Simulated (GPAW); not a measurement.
# HfN (Fm-3m) in GPAW: single point with PBE+U

Aim: the single point of HfN with PBE+U.

All numbers are computed with GPAW 26.7.0; they aren't measurements. Logs are shortened: lines on timing, memory, paths and dates and some standing lists are left out, and cuts for length are marked. The log counts tension as positive stress, the text compression.

## 1. Starting point

The structure is cubic, space group Fm-3m (No. 225). The conventional cell has a = 4.512 Å, b = 4.512 Å, c = 4.512 Å, α = 90.00°, β = 90.00°, γ = 90.00°. Hf (site symmetry m-3m) has 6 N at 2.26 Å as nearest neighbours. N (site symmetry m-3m) is surrounded by 6 Hf at 2.26 Å.

## 2. Single point, PBE+U

Contents of run.py:

```python
from ase.dft.bandgap import bandgap
from ase.io import read, write
from ase.units import GPa
from gpaw import GPAW, PW

atoms = read('POSCAR')

calc = GPAW(mode=PW(600),
            xc='PBE',
            kpts={'size': (8, 8, 8), 'gamma': True},
            occupations={'name': 'fermi-dirac', 'width': 0.05},
            setups={'Hf': ':d,7.0'},
            nbands=19,
            maxiter=120,
            txt='gpaw.txt')
atoms.calc = calc
energy = atoms.get_potential_energy()
forces = atoms.get_forces()
stress = atoms.get_stress()
calc.write('gs.gpw')
write('result.traj', atoms)
print(f'Energy: {energy:.6f} eV')
print('Forces (eV/A):')
print(forces.round(4))
print('Stress (GPa):', (stress / GPa).round(3))
print('Fermi level:', round(calc.get_fermi_level(), 4), 'eV')
print(f'Gap: {bandgap(calc)[0]:.4f} eV, direct: {bandgap(calc, direct=True)[0]:.4f} eV')
```

Contents of POSCAR:

```
HfN
1.0
    0.0000000000      2.2560000000      2.2560000000
    2.2560000000      0.0000000000      2.2560000000
    2.2560000000      2.2560000000      0.0000000000
Hf N
1 1
Direct
    0.0000000000      0.0000000000      0.0000000000
    0.5000000000      0.5000000000      0.5000000000
```

Potentials or basis: GPAW PAW data sets (gpaw-data 1.2.1), pw.

Command:

```sh
$ OMP_NUM_THREADS=1 python run.py
```

gpaw.txt:

```text
__  _  _
 | _ |_)|_||  |
 |__||  | ||/\| - 26.7.0

Input parameters:
  mode=PW(ecut=600.0),
  kpts=MonkhorstPack(size=(8, 8, 8), gamma=True),
  maxiter=120,
  nbands=19,
  occupations=Occupations(name='fermi-dirac', width=0.05),
  setups={'Hf': ':d,7.0'},
  xc=XC(name='PBE')

Diagonalizing LCAO Hamiltonian
Converting LCAO to pw mode

              N

       Hf

Atoms  # Å, Bohr magnetons
|   | symbol |        x |        y |        z |    initial magnetic moments |
|---|--------|----------|----------|----------|-----------------------------|
| 0 |     Hf | 0.000000 | 0.000000 | 0.000000 | ( 0.0000,  0.0000,  0.0000) |
| 1 |      N | 2.256000 | 2.256000 | 2.256000 | ( 0.0000,  0.0000,  0.0000) |

Unit cell  # Å
| periodic |        x |        y |        z |  lengths |    angles |
|----------|----------|----------|----------|----------|-----------|
|      yes | 0.000000 | 2.256000 | 2.256000 | 3.190466 | 60.000000 |
|      yes | 2.256000 | 0.000000 | 2.256000 | 3.190466 | 60.000000 |
|      yes | 2.256000 | 2.256000 | 0.000000 | 3.190466 | 60.000000 |

Number of symmetries: 48
Symmetry operations  # r_c * U_cc + t_c -> r_c
|    | kind |            matrix            |
|----|------|------------------------------|
|  0 |  σ   |  1, 0, 0,  1, 0,-1,  1,-1, 0 |
|  1 |  C2  |  1, 0, 0,  1,-1, 0,  1, 0,-1 |
|  2 |  E   |  1, 0, 0,  0, 1, 0,  0, 0, 1 |
|  3 |  σ   |  1, 0, 0,  0, 0, 1,  0, 1, 0 |
|  4 |  C4  |  1, 0,-1,  1, 0, 0,  1,-1, 0 |
|  5 |  S6  |  1, 0,-1,  1,-1, 0,  1, 0, 0 |
|  6 |  σ   |  1, 0,-1,  0, 1,-1,  0, 0,-1 |
|  7 |  C3  |  1, 0,-1,  0, 0,-1,  0, 1,-1 |
|  8 |  S6  |  1,-1, 0,  1, 0, 0,  1, 0,-1 |
|  9 |  C4  |  1,-1, 0,  1, 0,-1,  1, 0, 0 |
| 10 |  C3  |  1,-1, 0,  0,-1, 1,  0,-1, 0 |
| 11 |  σ   |  1,-1, 0,  0,-1, 0,  0,-1, 1 |
| 12 |  σ   |  0, 1, 0,  1, 0, 0,  0, 0, 1 |
| 13 |  C4  |  0, 1, 0,  0, 1,-1, -1, 1, 0 |
| 14 |  C3  |  0, 1, 0,  0, 0, 1,  1, 0, 0 |
| 15 |  S6  |  0, 1, 0, -1, 1, 0,  0, 1,-1 |
| 16 |  C2  |  0, 1,-1,  1, 0,-1,  0, 0,-1 |
| 17 |  σ   |  0, 1,-1,  0, 1, 0, -1, 1, 0 |
| 18 |  S4  |  0, 1,-1,  0, 0,-1,  1, 0,-1 |
| 19 |  C4  |  0, 1,-1, -1, 1, 0,  0, 1, 0 |
| 20 |  C3  |  0, 0, 1,  1, 0, 0,  0, 1, 0 |
| 21 |  σ   |  0, 0, 1,  0, 1, 0,  1, 0, 0 |
| 22 |  S6  |  0, 0, 1,  0,-1, 1, -1, 0, 1 |
| 23 |  C4  |  0, 0, 1, -1, 0, 1,  0,-1, 1 |
| 24 |  S4  |  0, 0,-1,  1, 0,-1,  0, 1,-1 |
| 25 |  C3  |  0, 0,-1,  0, 1,-1,  1, 0,-1 |
| 26 |  C2  |  0, 0,-1,  0,-1, 0, -1, 0, 0 |
| 27 |  S6  |  0, 0,-1, -1, 0, 0,  0,-1, 0 |
| 28 |  S4  |  0,-1, 1,  1,-1, 0,  0,-1, 0 |
| 29 |  C4  |  0,-1, 1,  0, 0, 1, -1, 0, 1 |
| 30 |  C2  |  0,-1, 1,  0,-1, 0,  1,-1, 0 |
| 31 |  σ   |  0,-1, 1, -1, 0, 1,  0, 0, 1 |
| 32 |  C3  |  0,-1, 0,  1,-1, 0,  0,-1, 1 |
| 33 |  S6  |  0,-1, 0,  0, 0,-1, -1, 0, 0 |
| 34 |  S4  |  0,-1, 0,  0,-1, 1,  1,-1, 0 |
| 35 |  C2  |  0,-1, 0, -1, 0, 0,  0, 0,-1 |
| 36 |  C2  | -1, 1, 0,  0, 1, 0,  0, 1,-1 |
| 37 |  S6  | -1, 1, 0,  0, 1,-1,  0, 1, 0 |
| 38 |  S4  | -1, 1, 0, -1, 0, 1, -1, 0, 0 |
| 39 |  C3  | -1, 1, 0, -1, 0, 0, -1, 0, 1 |
| 40 |  S6  | -1, 0, 1,  0, 0, 1,  0,-1, 1 |
| 41 |  C2  | -1, 0, 1,  0,-1, 1,  0, 0, 1 |
| 42 |  C3  | -1, 0, 1, -1, 1, 0, -1, 0, 0 |
| 43 |  S4  | -1, 0, 1, -1, 0, 0, -1, 1, 0 |
| 44 |  C2  | -1, 0, 0,  0, 0,-1,  0,-1, 0 |
| 45 |  i   | -1, 0, 0,  0,-1, 0,  0, 0,-1 |
| 46 |  σ   | -1, 0, 0, -1, 1, 0, -1, 0, 1 |
| 47 |  C2  | -1, 0, 0, -1, 0, 1, -1, 1, 0 |

BZ-sampling:
  Number of BZ points: 512
  Number of IBZ points: 29

  Monkhorst-Pack size: [8, 8, 8]
  Monkhorst-Pack shift: [0.0625, 0.0625, 0.0625]

K-points  # in reciprocal-cell coordinates
|     |                                coordinates |     weight |
|-----|--------------------------------------------|------------|
|   0 | (  0.00000000,   0.00000000,   0.00000000) | 0.00195312 |
|   1 | (  0.12500000,   0.12500000,   0.00000000) | 0.01171875 |
|   2 | (  0.12500000,   0.12500000,   0.12500000) | 0.01562500 |
|   3 | (  0.25000000,   0.12500000,   0.12500000) | 0.02343750 |
|   4 | (  0.25000000,   0.25000000,   0.00000000) | 0.01171875 |
|   5 | (  0.25000000,   0.25000000,   0.12500000) | 0.04687500 |
|   6 | (  0.25000000,   0.25000000,   0.25000000) | 0.01562500 |
|   7 | (  0.37500000,   0.25000000,  -0.37500000) | 0.04687500 |
|   8 | (  0.37500000,   0.25000000,   0.12500000) | 0.04687500 |
|   9 | (  0.37500000,   0.25000000,   0.25000000) | 0.04687500 |
| ... |                                            |            |
|  28 | (  0.50000000,   0.50000000,   0.50000000) | 0.00781250 |

Plane wave coefficients: 778
Cutoff: 600.0 eV

Spin-components: 1 (collinear spins)
Bands:           19
Projectors:      11
Spin-degeneracy: 2
Datatype:        complex128

Parallelization:
  kpt:    1
  domain: 1
  band:   1

Density:
  Valence electrons: 17.0
  Components: 1
  Grid points: [20 20 20]
  Charge: 0.0  # |e|

Potential:
  Grid points: [20 20 20]

species:
  Hf:
    name:    Hafnium
    Z:       72.0
    valence: 12
    core:    60
    charge:  0.0  # [|e|]
    Hubbard: {U: 7.0,  # eV
              l: 2,
              scale: True}
    compensation charges:
      type: gauss
      rc: 0.41  # [Å]
      lmax: 2
    cutoffs:
      filter: 2.36  # [Å]
      core: 4.02  # [Å]
    projectors
    | kind |    occ | energy [eV] | rcut [Å] |
    |------|--------|-------------|----------|
    |   5s |  2.000 |     -66.831 |    1.397 |
    |   6s |  2.000 |      -5.097 |    1.397 |
    |   5p |  6.000 |     -35.599 |    1.307 |
    |   6p |  0.000 |      -1.401 |    1.307 |
    |   5d |  2.000 |      -2.699 |    1.334 |
    |    d |        |      24.513 |    1.334 |

    Using partial waves for Hf as LCAO basis

  N:
    name:    Nitrogen
    Z:       7.0
    valence: 5
    core:    2
    charge:  0.0  # [|e|]
    compensation charges:
      type: gauss
      rc: 0.18  # [Å]
      lmax: 2
    cutoffs:
      filter: 1.11  # [Å]
      core: 0.96  # [Å]
    projectors
    | kind |    occ | energy [eV] | rcut [Å] |
    |------|--------|-------------|----------|
    |   2s |  2.000 |     -18.583 |    0.603 |
    |   2p |  3.000 |      -7.089 |    0.529 |
    |    s |        |       8.629 |    0.603 |
    |    p |        |      20.123 |    0.529 |
    |    d |        |       0.000 |    0.577 |

    Using partial waves for N as LCAO basis

Reference energy: -411367.836780  # eV

eigensolver:
  PPCG
  Converge bands: occupied
  niter=2

density mixing:
  MSR1-Mixer
  Pratt-step length: 0.05
  Maximum mixing coefficient: 0.75
  Old densities: 10
  SVD Regularization: 0.005
  Good broyden scale: 1.0
  Trust region scale: 1.0
  Backstep threshold: 4.0
  History deletion threshold: 6.0
  Fourier metric: weight=20.0, sigma=0.015

occupation numbers:
  Fermi-Dirac:
    width: 0.0500  # eV

poisson solver:
  ecut: 4800.0  # eV

xc functional:
  name: PBE with 2 nearest neighbor stencil

convergence criteria:
- Maximum [total energy] change in last 3 cyles: 0.0005 eV / valence electron
- Maximum integral of absolute [dens]ity change: 0.0001 electrons / valence electron
- Maximum integral of absolute [eigenst]ate change: 4e-08 eV^2 / valence electron
maximum number of iterations: 120

SCF iterations
|iter     | |      energy | eigst |  dens |
|---------|-|-------------|-------|-------|
|iter:   1| |  -15.963327 | +0.02 |       |
|iter:   2| |  -15.180756 | -2.25 | -0.83 |
|iter:   3| |  -13.052761 | -1.25 | -0.89 |
|iter:   4| |  -13.045252 | -2.84 | -1.51 |
|iter:   5| |  -13.050056c| -3.06 | -1.78 |
|iter:   6| |  -13.050500c| -4.65 | -2.65 |
|iter:   7| |  -13.050554c| -6.03 | -3.36 |
|iter:   8| |  -13.050562c| -6.43 | -3.88 |
|iter:   9| |  -13.050562c| -7.63c| -4.77c|

Converged in 9 steps
Energy contributions relative to reference atoms: (reference = -411367.836780)

Energy contributions:
  Kinetic:          20.875246
  Coulomb:         -20.584286
  Zero:             -0.179895
  External:          0.000000
  Xc:              -13.159271
  Entropy:          -0.004713
  Spinorbit:         0.000000
  ----------------------------
  Free energy:     -13.052919
  Extrapolated:    -13.050562

dipole moment: (-16.409891, -16.409891, -16.409891)  # |e|*Ang

Fermi level: 15.591
Eigenvalues  # (at kpt = [0.000, 0.000, 0.000])
| band index |      eig [eV] | occ [0-2] |
|------------|---------------|-----------|
|          0 |       -49.436 |     2.000 |
|          1 |       -17.926 |     2.000 |
|          2 |       -17.926 |     2.000 |
|          3 |       -17.926 |     2.000 |
|          4 |        -3.063 |     2.000 |
|          5 |        11.636 |     2.000 |
|          6 |        11.636 |     2.000 |
|          7 |        11.636 |     2.000 |
|          8 |        15.721 |     0.139 |
|          9 |        15.721 |     0.139 |
|         10 |        15.721 |     0.139 |
|         11 |        16.069 |     0.000 |
|         12 |        18.375 |     0.000 |
|         13 |        18.375 |     0.000 |
|         14 |        23.672 |     0.000 |
|         15 |        39.888 |     0.000 |
|        ... |               |           |
|         18 |        40.339 |     0.000 |

No gap
No difference between direct/indirect transitions

Forces  # eV/Ang
|        x |        y |       z |
|----------|----------|---------|
| -0.00000 | -0.00000 | 0.00000 |  # Hf   0
|  0.00000 |  0.00000 | 0.00000 |  # N    1

Stress tensor  # eV/Ang^3
|         x |         y |         z |
|-----------|-----------|-----------|
| -0.196714 | -0.000000 | -0.000000 |
| -0.000000 | -0.196714 | -0.000000 |
| -0.000000 | -0.000000 | -0.196714 |

# Writing to gs.gpw (mode='')
```

Wall time 9.6 s (1 thread of Arm Neoverse V1, shared host); peak memory 0.15 GiB.

Results:

| Property | Result |
| --- | --- |
| Free energy | -13.0529 eV |
| Pressure | 31.5 GPa |
| Band gap on the k mesh | none (metal or under the smearing width) |

Caveat: the cutoff is short for stress and forces, so pressures can be off by a GPa or more; the pressure on the cell as given is tens of GPa; U without spin polarisation on a metal has little footing. Spin-orbit coupling is left out, which matters for the levels of Hf.
